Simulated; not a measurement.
# CsCl: a jump into a vacancy on the Cs sites, part 2 of 4

Aim: for CsCl, estimate the barrier for vacancy migration on the Cs sites.

DFT PBE, scalar-relativistic, plane waves, PAW. Earlier steps stand in the parts before.

## 4. Changing settings: ecutwfc 36.7 Ry, occupations.method tetrahedron, width left out

File input.yaml:

```yaml
crystal:
  lattice:
    - [-4.2056484403, 8.4112968807, 4.2056484403]
    - [4.2056484403, 4.2056484403, 8.4112968807]
    - [4.2056484403, 8.4112968807, -4.2056484403]
  atoms:
    - { symbol: Cs, position: [0.5833333333, 0.3333333333, 0.25] }
    - { symbol: Cs, position: [0.6666666667, 0.6666666667, 0.0] }
    - { symbol: Cs, position: [0.8333333333, 0.3333333333, 0.5] }
    - { symbol: Cs, position: [0.9166666667, 0.6666666667, 0.25] }
    - { symbol: Cs, position: [0.0, 0.0, 0.0] }
    - { symbol: Cs, position: [0.0833333333, 0.3333333333, 0.75] }
    - { symbol: Cs, position: [0.1666666667, 0.6666666667, 0.5] }
    - { symbol: Cs, position: [0.25, 0.0, 0.25] }
    - { symbol: Cs, position: [0.4166666667, 0.6666666667, 0.75] }
    - { symbol: Cs, position: [0.5, 0.0, 0.5] }
    - { symbol: Cs, position: [0.75, 0.0, 0.75] }
    - { symbol: Cl, position: [0.9583333333, 0.3333333333, 0.125] }
    - { symbol: Cl, position: [0.2083333333, 0.3333333333, 0.375] }
    - { symbol: Cl, position: [0.2916666667, 0.6666666667, 0.125] }
    - { symbol: Cl, position: [0.4583333333, 0.3333333333, 0.625] }
    - { symbol: Cl, position: [0.5416666667, 0.6666666667, 0.375] }
    - { symbol: Cl, position: [0.625, 1.0, 0.125] }
    - { symbol: Cl, position: [0.7083333333, 0.3333333333, 0.875] }
    - { symbol: Cl, position: [0.7916666667, 0.6666666667, 0.625] }
    - { symbol: Cl, position: [0.875, 1.0, 0.375] }
    - { symbol: Cl, position: [0.0416666667, 0.6666666667, 0.875] }
    - { symbol: Cl, position: [0.125, 0.0, 0.625] }
    - { symbol: Cl, position: [0.375, 0.0, 0.875] }
basis:
  ecutwfc: "36.7 Ry"
kpoints:
  mp_grid: { grid: [2, 2, 2] }
hamiltonian:
  xc: pbe
scf:
  occupations: { method: tetrahedron }
output:
  forces: true
  eigenvalues: true
  stress: true
relax:
  adjacent_minimum: "off"
  f_tol: 0.02
  max_steps: 50
```

Command:

```bash
$ dft run input.yaml --threads 4 --pin off --max-ram 9216MiB --backend cpu --events-out ev --progress --plain --runs-dir out
```

The log of the run (excerpt; [...] marks lines left out):

```text
Warning: relax: with tetrahedron occupations the Hellmann–Feynman forces and the energy need not agree along the walk (scf.occupations.method in the input reference, under Limitations); prefer a smearing scheme for the relaxation and re-run the relaxed geometry with tetrahedron [...]
Warning: output.forces, output.stress, relax.cell or npt_langevin: where a Kohn–Sham band that disperses or a degenerate level is filled in part under the method tetrahedron, the forces or the stress that this run publishes need not agree with its energy (scf.occupations.method in the [...]
Warning: output.stress: scf.convergence.dr2_threshold = 1e-7 eV (the SCF's general default) is looser than the 2.3e-9 eV advised for a printed stress (1e-10 eV for each atom of the cell: 23). What an SCF threshold leaves in a stress goes as its square root, and in the free energy as the [...]
Warning: RAYON_NUM_THREADS=4 ignored (pool sized by the plan → 4); use --threads N
[...]
    - { symbol: Cl, position: [0.201317733553692, 0.33333333333333337, 0.3947636544819244] }
    - { symbol: Cl, position: [0.2883997524494103, 0.684147528209632, 0.1315943771145417] }
    - { symbol: Cl, position: [0.46534893311297454, 0.33333333333333337, 0.6052363455180756] }
    - { symbol: Cl, position: [0.5412563359572029, 0.6661926370879068, 0.37600089656520086] }
    - { symbol: Cl, position: [0.6392139473257087, 0.9825191384570344, 0.13159437711454192] }
    - { symbol: Cl, position: [0.7259153375959946, 0.33333333333333337, 0.8681111731099013] }
    - { symbol: Cl, position: [0.79255102695489, 0.6661926370879067, 0.6239991034347989] }
    - { symbol: Cl, position: [0.8741156397117762, 1.00047402957876, 0.37600089656520086] }
    - { symbol: Cl, position: [0.027452719340957804, 0.6841475282096321, 0.8684056228854583] }
    - { symbol: Cl, position: [0.12541033070946345, 0.0004740295787601101, 0.6239991034347989] }
    - { symbol: Cl, position: [0.37826691421725633, -0.017480861542965187, 0.8684056228854583] }
```

It took 23 s on 4 threads of AMD EPYC 9R45 (Zen 5), shared host; peak memory 3.4 GiB.

```
    run     ending        energy change  pressure (GPa)  gap (eV)  force (eV/Å)  cycles  time
 step 3  converged                    0             0.1      0.00          0.01       -  23 s
variant  converged  +0.1 meV/atom (σ→0)             0.1      0.00          0.01      53  23 s
```

Changing the cutoff and smearing leaves the energy as it was (+0.1 meV/atom).

## 5. The atom set half-way, relaxed in that symmetry

File input.yaml:

```yaml
crystal:
  lattice:
    - [-4.2056484403, 8.4112968807, 4.2056484403]
    - [4.2056484403, 4.2056484403, 8.4112968807]
    - [4.2056484403, 8.4112968807, -4.2056484403]
  atoms:
    - { symbol: Cs, position: [0.5833333333, 0.3333333333, 0.25] }
    - { symbol: Cs, position: [0.6666666667, 0.6666666667, 0.0] }
    - { symbol: Cs, position: [0.8333333333, 0.3333333333, 0.5] }
    - { symbol: Cs, position: [1.125, 0.5, 0.125] }
    - { symbol: Cs, position: [0.0, 0.0, 0.0] }
    - { symbol: Cs, position: [0.0833333333, 0.3333333333, 0.75] }
    - { symbol: Cs, position: [0.1666666667, 0.6666666667, 0.5] }
    - { symbol: Cs, position: [0.25, 0.0, 0.25] }
    - { symbol: Cs, position: [0.4166666667, 0.6666666667, 0.75] }
    - { symbol: Cs, position: [0.5, 0.0, 0.5] }
    - { symbol: Cs, position: [0.75, 0.0, 0.75] }
    - { symbol: Cl, position: [0.9583333333, 0.3333333333, 0.125] }
    - { symbol: Cl, position: [0.2083333333, 0.3333333333, 0.375] }
    - { symbol: Cl, position: [0.2916666667, 0.6666666667, 0.125] }
    - { symbol: Cl, position: [0.4583333333, 0.3333333333, 0.625] }
    - { symbol: Cl, position: [0.5416666667, 0.6666666667, 0.375] }
    - { symbol: Cl, position: [0.625, 1.0, 0.125] }
    - { symbol: Cl, position: [0.7083333333, 0.3333333333, 0.875] }
    - { symbol: Cl, position: [0.7916666667, 0.6666666667, 0.625] }
    - { symbol: Cl, position: [0.875, 1.0, 0.375] }
    - { symbol: Cl, position: [0.0416666667, 0.6666666667, 0.875] }
    - { symbol: Cl, position: [0.125, 0.0, 0.625] }
    - { symbol: Cl, position: [0.375, 0.0, 0.875] }
basis:
  ecutwfc: 420
kpoints:
  mp_grid: { grid: [2, 2, 2] }
hamiltonian:
  xc: pbe
scf:
  occupations: { method: gaussian, width: 0.05 }
output:
  forces: true
  stress: true
  eigenvalues: true
relax:
  adjacent_minimum: "off"
  f_tol: 0.02
  max_steps: 60
  escape_saddle: false
```

Command:

```bash
$ dft run input.yaml --threads 4 --pin off --max-ram 9216MiB --backend cpu --events-out ev --progress --plain --runs-dir out
```

The log of the run:

```text
Warning: output.stress: scf.convergence.dr2_threshold = 1e-7 eV (the SCF's general default) is looser than the 2.3e-9 eV advised for a printed stress (1e-10 eV for each atom of the cell: 23). What an SCF threshold leaves in a stress goes as its square root, and in the free energy as the threshold itself, and one threshold admits the most on a small cell: of the crystals measured, under no hybrid functional and no lock of the moments, on runs that ended without the residual-converged pass, on stresses that held no estimate of that error, the worst erred by over 100 MPa in a component at 1e-7 eV an atom and by under 5 at 1e-10. Every solve of this run answers to scf.convergence.dr2_threshold, and the tensor of one is reported: a single SCF on the reported geometry and on this run's grids (its basis.xc_grid and basis.ecutrho_ratio typed), with scf.convergence.dr2_threshold at 2.3e-9 eV or tighter, prints it and tightens no other solve. Else set scf.convergence.dr2_threshold to 2.3e-9 eV or tighter. The threshold is an SCF's pass mark: one that does not reach it within its budget of iterations ends unconverged, or closes short of it on a stop that the run arms, and scf.convergence.dr2_threshold's page says what that costs each kind of run
Warning: RAYON_NUM_THREADS=4 ignored (pool sized by the plan → 4); use --threads N
[... 9 set-up lines as earlier in the session ...]
Crystal: 23 atoms, lattice volume = 892.648 Å³
Basis set: ecut = 420 eV, 17429 PW (Γ), exchange–correlation on 144×144×144 points (8 copies of the dense FFT grid, shifted against one another)
Bands: 115, of which v1, the nominal top of the filled ones, is band 92 counted from 1 (91 counted from 0)
Symmetry: 2 space group operations
Space group: P-1 (ITA 2), of the structure as read, at distance tolerance 9.6e-5 Å
k-points: 8
[... 8 set-up lines as earlier in the session ...]
SCF iter   1: F=—  HF=-75373.574436 eV  |F-HF|=—  |Δ(HF+E_count)|=         —  Δρ=1.02e-2  dr2=2.66e0  ethr=1.77e-3  ⟨swp⟩=13.2  Hψ=5457  notcnv=0
preconditioner: auto → LDOS  [metal: Δε(μ)=0.004 eV  Ē_g=11.100 eV  σ=0.050 eV  W_gap=0.05  n_scr=140 (ndim 8)  ℏωp=15.8 eV  f_vac=0.049  D(μ)=21.10/eV (n_scr^D=140)  β→1.0]
SCF iter   2: F=—  HF=-75373.951370 eV  |F-HF|=—  |Δ(HF+E_count)|=   3.77e-1  Δρ=1.08e-2  dr2=3.05e0  ethr=1.45e-3  ⟨swp⟩=2.9  Hψ=1118  notcnv=0  defer=111
SCF iter   3: F=—  HF=-75373.912865 eV  |F-HF|=—  |Δ(HF+E_count)|=   3.85e-2  Δρ=1.05e-2  dr2=2.91e0  ethr=1.45e-3  ⟨swp⟩=1.0  Hψ=784  notcnv=0  defer=111
SCF iter   4: F=—  HF=-75373.711183 eV  |F-HF|=—  |Δ(HF+E_count)|=   2.02e-1  Δρ=9.41e-3  dr2=2.31e0  ethr=1.45e-3  ⟨swp⟩=1.0  Hψ=784  notcnv=0  defer=111
SCF iter   5: F=—  HF=-75373.691930 eV  |F-HF|=—  |Δ(HF+E_count)|=   1.93e-2  Δρ=7.70e-3  dr2=1.47e0  ethr=1.26e-3  ⟨swp⟩=2.2  Hψ=1190  notcnv=0  defer=61
SCF iter   6: F=—  HF=-75373.598804 eV  |F-HF|=—  |Δ(HF+E_count)|=   9.31e-2  Δρ=5.69e-3  dr2=8.36e-1  ethr=8.06e-4  ⟨swp⟩=2.0  Hψ=811  notcnv=0  defer=115
SCF iter   7: F=—  HF=-75373.499481 eV  |F-HF|=—  |Δ(HF+E_count)|=   9.93e-2  Δρ=5.60e-3  dr2=7.56e-1  ethr=4.57e-4  ⟨swp⟩=2.0  Hψ=814  notcnv=0  defer=138
SCF iter   8: F=—  HF=-75373.492822 eV  |F-HF|=—  |Δ(HF+E_count)|=   6.66e-3  Δρ=5.54e-3  dr2=8.42e-1  ethr=4.13e-4  ⟨swp⟩=1.4  Hψ=1067  notcnv=0  defer=5
SCF iter   9: F=—  HF=-75373.496519 eV  |F-HF|=—  |Δ(HF+E_count)|=   3.70e-3  Δρ=5.81e-3  dr2=8.37e-1  ethr=4.13e-4  ⟨swp⟩=2.0  Hψ=823  notcnv=0  defer=5
SCF iter  10: F=—  HF=-75373.540275 eV  |F-HF|=—  |Δ(HF+E_count)|=   4.38e-2  Δρ=6.38e-3  dr2=1.02e0  ethr=4.13e-4  ⟨swp⟩=1.0  Hψ=782  notcnv=0  defer=5
SCF iter  11: F=—  HF=-75373.598242 eV  |F-HF|=—  |Δ(HF+E_count)|=   5.80e-2  Δρ=6.67e-3  dr2=1.14e0  ethr=4.13e-4  ⟨swp⟩=1.0  Hψ=782  notcnv=0  defer=5
SCF iter  12: F=—  HF=-75373.605438 eV  |F-HF|=—  |Δ(HF+E_count)|=   7.20e-3  Δρ=6.70e-3  dr2=1.15e0  ethr=4.13e-4  ⟨swp⟩=1.1  Hψ=1065  notcnv=0  defer=133
SCF iter  13: F=—  HF=-75373.615098 eV  |F-HF|=—  |Δ(HF+E_count)|=   9.66e-3  Δρ=6.16e-3  dr2=9.88e-1  ethr=4.13e-4  ⟨swp⟩=1.0  Hψ=784  notcnv=0  defer=133
SCF iter  14: F=—  HF=-75373.564641 eV  |F-HF|=—  |Δ(HF+E_count)|=   5.05e-2  Δρ=5.09e-3  dr2=6.80e-1  ethr=4.13e-4  ⟨swp⟩=1.0  Hψ=784  notcnv=0  defer=133
SCF iter  15: F=—  HF=-75373.588109 eV  |F-HF|=—  |Δ(HF+E_count)|=   2.35e-2  Δρ=4.94e-3  dr2=6.46e-1  ethr=3.72e-4  ⟨swp⟩=1.0  Hψ=928  notcnv=0  defer=133
SCF iter  16: F=—  HF=-75373.561182 eV  |F-HF|=—  |Δ(HF+E_count)|=   2.69e-2  Δρ=4.64e-3  dr2=5.58e-1  ethr=3.53e-4  ⟨swp⟩=1.0  Hψ=888  notcnv=0  defer=133
SCF iter  17: F=—  HF=-75373.507011 eV  |F-HF|=—  |Δ(HF+E_count)|=   5.42e-2  Δρ=3.66e-3  dr2=3.37e-1  ethr=3.05e-4  ⟨swp⟩=1.0  Hψ=816  notcnv=0  defer=133
SCF iter  18: F=—  HF=-75373.454241 eV  |F-HF|=—  |Δ(HF+E_count)|=   5.28e-2  Δρ=2.21e-3  dr2=9.99e-2  ethr=1.84e-4  ⟨swp⟩=2.0  Hψ=1009  notcnv=0  defer=133
SCF iter  19: F=—  HF=-75373.541986 eV  |F-HF|=—  |Δ(HF+E_count)|=   8.77e-2  Δρ=9.01e-3  dr2=2.14e0  ethr=5.46e-5  ⟨swp⟩=2.1  Hψ=1558  notcnv=0  defer=133  recentre
SCF iter  20: F=—  HF=-75373.482829 eV  |F-HF|=—  |Δ(HF+E_count)|=   5.92e-2  Δρ=3.00e-3  dr2=2.47e-1  ethr=5.46e-5  ⟨swp⟩=2.4  Hψ=1552  notcnv=0  defer=133
SCF iter  21: F=—  HF=-75373.485972 eV  |F-HF|=—  |Δ(HF+E_count)|=   3.14e-3  Δρ=3.14e-3  dr2=2.69e-1  ethr=5.46e-5  ⟨swp⟩=1.0  Hψ=819  notcnv=0  defer=133
SCF iter  22: F=—  HF=-75373.456813 eV  |F-HF|=—  |Δ(HF+E_count)|=   2.92e-2  Δρ=1.96e-3  dr2=9.00e-2  ethr=5.46e-5  ⟨swp⟩=1.9  Hψ=826  notcnv=0  defer=133
SCF iter  23: F=—  HF=-75373.449562 eV  |F-HF|=—  |Δ(HF+E_count)|=   7.25e-3  Δρ=1.27e-3  dr2=3.64e-2  ethr=4.92e-5  ⟨swp⟩=1.0  Hψ=851  notcnv=0  defer=133
SCF iter  24: F=—  HF=-75373.446404 eV  |F-HF|=—  |Δ(HF+E_count)|=   3.16e-3  Δρ=6.96e-4  dr2=9.92e-3  ethr=1.99e-5  ⟨swp⟩=1.2  Hψ=818  notcnv=0  defer=133
SCF iter  25: F=—  HF=-75373.448576 eV  |F-HF|=—  |Δ(HF+E_count)|=   2.17e-3  Δρ=1.51e-3  dr2=6.34e-2  ethr=5.42e-6  ⟨swp⟩=2.0  Hψ=1120  notcnv=0  defer=135
SCF iter  26: F=—  HF=-75373.446680 eV  |F-HF|=—  |Δ(HF+E_count)|=   1.90e-3  Δρ=6.44e-4  dr2=8.24e-3  ethr=5.42e-6  ⟨swp⟩=1.6  Hψ=844  notcnv=0  defer=135
SCF iter  27: F=—  HF=-75373.445910 eV  |F-HF|=—  |Δ(HF+E_count)|=   7.71e-4  Δρ=4.10e-4  dr2=4.42e-3  ethr=4.50e-6  ⟨swp⟩=2.0  Hψ=1083  notcnv=0  defer=135
SCF iter  28: F=—  HF=-75373.445952 eV  |F-HF|=—  |Δ(HF+E_count)|=   4.22e-5  Δρ=4.24e-4  dr2=4.71e-3  ethr=2.42e-6  ⟨swp⟩=1.0  Hψ=853  notcnv=0  defer=135
SCF iter  29: F=—  HF=-75373.445920 eV  |F-HF|=—  |Δ(HF+E_count)|=   3.21e-5  Δρ=4.04e-4  dr2=4.40e-3  ethr=2.42e-6  ⟨swp⟩=1.0  Hψ=782  notcnv=0  defer=135
SCF iter  30: F=—  HF=-75373.445731 eV  |F-HF|=—  |Δ(HF+E_count)|=   1.89e-4  Δρ=3.80e-5  dr2=2.77e-5  ethr=2.40e-6  ⟨swp⟩=1.0  Hψ=782  notcnv=0  defer=135
SCF iter  31: F=-75373.445719 eV  HF=-75373.445727 eV  |F-HF|=7.98e-6  |Δ(HF+E_count)|=   4.22e-6  Δρ=2.02e-5  dr2=8.95e-6  ethr=5.46e-9  ⟨swp⟩=13.0  Hψ=5456  notcnv=0
SCF 1 converged in 31 iterations: F = -75373.445719 eV  dr2 = 8.95e-6
relax step   1: F+E_penalty+E_count = -75373.44571853 eV  Δ(F+E_penalty+E_count) = +0.000e0 eV  max|allowed force component| = 7.048e-1 eV/Å  Δτ_max = 0.0000 Å  (31 SCF iters, dr2 threshold 1.00e-5 eV, accepted)
[... 17 lines left out ...]
relax step   2: F+E_penalty+E_count = -75374.04869901 eV  Δ(F+E_penalty+E_count) = -6.030e-1 eV  max|allowed force component| = 2.324e-1 eV/Å  Δτ_max = 0.1916 Å  (12 SCF iters, dr2 threshold 3.10e-5 eV, accepted)
[... 23 lines left out ...]
relax step   3: F+E_penalty+E_count = -75374.18906873 eV  Δ(F+E_penalty+E_count) = -1.404e-1 eV  max|allowed force component| = 5.551e-2 eV/Å  Δτ_max = 0.2000 Å  (20 SCF iters, dr2 threshold 3.38e-6 eV, accepted)
[... 17 lines left out ...]
relax step   4: F+E_penalty+E_count = -75374.20115920 eV  Δ(F+E_penalty+E_count) = -1.209e-2 eV  max|allowed force component| = 1.458e-2 eV/Å  Δτ_max = 0.0528 Å  (15 SCF iters, accepted)
SCF converged after 15 iterations
Free energy (F): -75374.201159 eV
Harris-Foulkes:  -75374.201159 eV  (|F-HF|=2.91e-8)
Internal energy: -75374.155351 eV  (E = F + TS)
E sigma→0 (E₀):  -75374.178255 eV
Entropy (-TS):   -0.045809 eV (-1.992 meV/atom)
Fermi energy:    1.914407 eV
--- Per-component energies (eV) ---
  E_band       = -790.482914
  E_kinetic    = 3505.395638
  E_local      = -5716.230288  (includes V_loc(G=0)·N_el)
  E_nonlocal   = 672.605969
  E_hartree    = 1902.335642
  E_xc         = -3212.329123
  E_vxc        = -2866.979677  (∫ρ·V_xc dr)
  E_paw        = -63644.937775  (= ΣΔE_a)
  E_vpaw       = -189.945180  (= ΣTr[D̂ρ^β])
  E_aug_tail   = 0.001063  (compensation charges beyond the density's cutoff)
  E_ewald      = -8880.996476
  E_smearing   = -0.045809  (= −TS)
  E_closure    = -0.000000  (closes the sum)
  Σ components = -75374.201159   (vs F -75374.201159, Δ=0.00e0)
--- Forces (eV/Å), atoms counted from 1 ---
  atom   1  Cs    -0.00154856    -0.00128768     0.00339676
  atom   2  Cs     0.00154856     0.00128768    -0.00339676
  atom   3  Cs     0.00166563     0.00011690     0.00028951
  atom   4  Cs     0.00000000     0.00000000     0.00000000
  atom   5  Cs     0.00156934     0.00251344    -0.00007232
  atom   6  Cs     0.00566975     0.00216066     0.00388837
  atom   7  Cs    -0.00566975    -0.00216066    -0.00388837
  atom   8  Cs    -0.00156934    -0.00251344     0.00007232
  atom   9  Cs    -0.00166563    -0.00011690    -0.00028951
  atom  10  Cs    -0.00275763    -0.00329475     0.00303673
  atom  11  Cs     0.00275763     0.00329475    -0.00303673
  atom  12  Cl     0.00044871     0.00855167     0.01458494
  atom  13  Cl    -0.00417281    -0.00689216     0.00636105
  atom  14  Cl    -0.00044871    -0.00855167    -0.01458494
  atom  15  Cl    -0.00044376     0.00091464    -0.00119789
  atom  16  Cl    -0.00079487     0.00235155    -0.00025701
  atom  17  Cl     0.00000000     0.00000000     0.00000000
  atom  18  Cl     0.00079487    -0.00235155     0.00025701
  atom  19  Cl     0.00044376    -0.00091464     0.00119789
  atom  20  Cl     0.00474311    -0.00021913    -0.00680105
  atom  21  Cl     0.00417281     0.00689216    -0.00636105
  atom  22  Cl     0.00000000     0.00000000     0.00000000
  atom  23  Cl    -0.00474311     0.00021913     0.00680105
  max |Σ_I F_I| component: 1.73e-18 eV/Å
--- Stress (GPa, compression-positive) ---
        0.258602       0.017769       0.008013
        0.017769       0.453711       0.046368
        0.008013       0.046368       0.465484
  P = ⅓ Tr σ = 0.3926 GPa (3.926 kbar)
--- Band table (eV; the first three rows and the last of 8) ---
  k-point 0: bands = ["-17.5130", "-17.3087", "-17.2664", "-17.2641", "-17.2430", "-17.2336", "-17.2178", "-17.2165", "-17.1950", "-17.1917", "-17.1620", "-10.3363", "-10.3249", "-10.3219", "-10.2914", "-10.1793", "-10.1750", "-10.1657", "-10.1617", "-10.1608", "-10.1561", "-10.1388", "-10.0688", "-4.5190", "-4.4389", "-4.4154", "-4.3927", "-4.3817", "-4.3635", "-4.3217", "-4.2998", "-4.2980", "-4.2545", "-4.2414", "-4.2146", "-4.1931", "-4.1877", "-4.1801", "-4.1585", "-4.1570", "-4.1073", "-4.1013", "-4.0744", "-4.0687", "-4.0263", "-4.0089", "-3.9625", "-3.9423", "-3.9084", "-3.8922", "-3.8848", "-3.8696", "-3.8530", "-3.8123", "-3.7993", "-3.7758", "1.0204", "1.0264", "1.0324", "1.0506", "1.1296", "1.1324", "1.1772", "1.1893", "1.2312", "1.2683", "1.3140", "1.3234", "1.3577", "1.4330", "1.4465", "1.4683", "1.5140", "1.5404", "1.5721", "1.5768", "1.5870", "1.5889", "1.6481", "1.6610", "1.6995", "1.7120", "1.7937", "1.8075", "1.8122", "1.8176", "1.8322", "1.8446", "1.8825", "1.8888", "1.9134", "1.9210", "6.8376", "7.6571", "7.7078", "8.0321", "8.1648", "8.2772", "8.4078", "8.5922", "8.6135", "8.6950", "8.8063", "8.8484", "8.8632", "8.9862", "9.0304", "9.1137", "9.1721", "9.1772", "9.3140", "9.3634", "9.3869", "9.4266", "9.5648"]
[... 3 lines left out ...]
--- Relaxed structure (4 steps of the walk, 4 accepted, 0 SCFs on fresh bases) ---
  F+E_penalty+E_count = -75374.20115920 eV   max|allowed force component| = 1.458e-2 eV/Å
  atoms:
    - { symbol: Cs, position: [0.5728652420925426, 0.3327513941252858, 0.24463987757477773] }
    - { symbol: Cs, position: [0.6771347579074576, 0.6672486058747141, 0.0053601224252224355] }
    - { symbol: Cs, position: [0.8334498848353044, 0.3448775277016499, 0.4959394439723049] }
    - { symbol: Cs, position: [1.1250000000000002, 0.5, 0.12499999999999994] }
    - { symbol: Cs, position: [-0.006480267971990624, -0.009837246194436395, 0.00763679537922753] }
    - { symbol: Cs, position: [0.10347718185599232, 0.3197934857227468, 0.7557756971781986] }
    - { symbol: Cs, position: [0.14652281814400783, 0.680206514277253, 0.4942243028218015] }
    - { symbol: Cs, position: [0.25648026797199064, 0.009837246194436395, 0.2423632046207725] }
    - { symbol: Cs, position: [0.4165501151646957, 0.65512247229835, 0.7540605560276952] }
    - { symbol: Cs, position: [0.5352638934193819, -0.03295762776206313, 0.4853244183388222] }
    - { symbol: Cs, position: [0.7147361065806183, 0.03295762776206313, 0.7646755816611779] }
    - { symbol: Cl, position: [0.9429663939674171, 0.31477027765794363, 0.1265343422154137] }
    - { symbol: Cl, position: [0.21799714481720153, 0.3133517187109401, 0.400064206411908] }
    - { symbol: Cl, position: [0.3070336060325831, 0.6852297223420563, 0.12346565778458646] }
    - { symbol: Cl, position: [0.4593387561462716, 0.34009669583033464, 0.6136663255438214] }
    - { symbol: Cl, position: [0.5320544192330758, 0.6635761239117388, 0.3793325953540127] }
    - { symbol: Cl, position: [0.6250000000000002, 1.0, 0.125] }
    - { symbol: Cl, position: [0.7179455807669242, 0.33642387608826096, 0.8706674046459874] }
    - { symbol: Cl, position: [0.7906612438537285, 0.6599033041696651, 0.6363336744561785] }
    - { symbol: Cl, position: [0.8731198384648247, 1.0117606640185282, 0.3814581753229981] }
    - { symbol: Cl, position: [0.032002855182798454, 0.6866482812890599, 0.8499357935880919] }
    - { symbol: Cl, position: [0.125, 0.0, 0.625] }
    - { symbol: Cl, position: [0.3768801615351757, -0.011760664018528183, 0.8685418246770021] }
```

It took 37 s on 4 threads of AMD EPYC 9R45 (Zen 5), shared host; peak memory 2.7 GiB.

Step by step:

| step | E - E(step 1) (eV/cell) | largest force component (eV/Å) |
| --- | --- | --- |
| 1 | 0.0000 | 0.7048 |
| 2 | -0.6030 | 0.2324 |
| 3 | -0.7434 | 0.0555 |
| 4 | -0.7554 | 0.0146 |

Step 1 is the start.

[end of part 2 of 4]
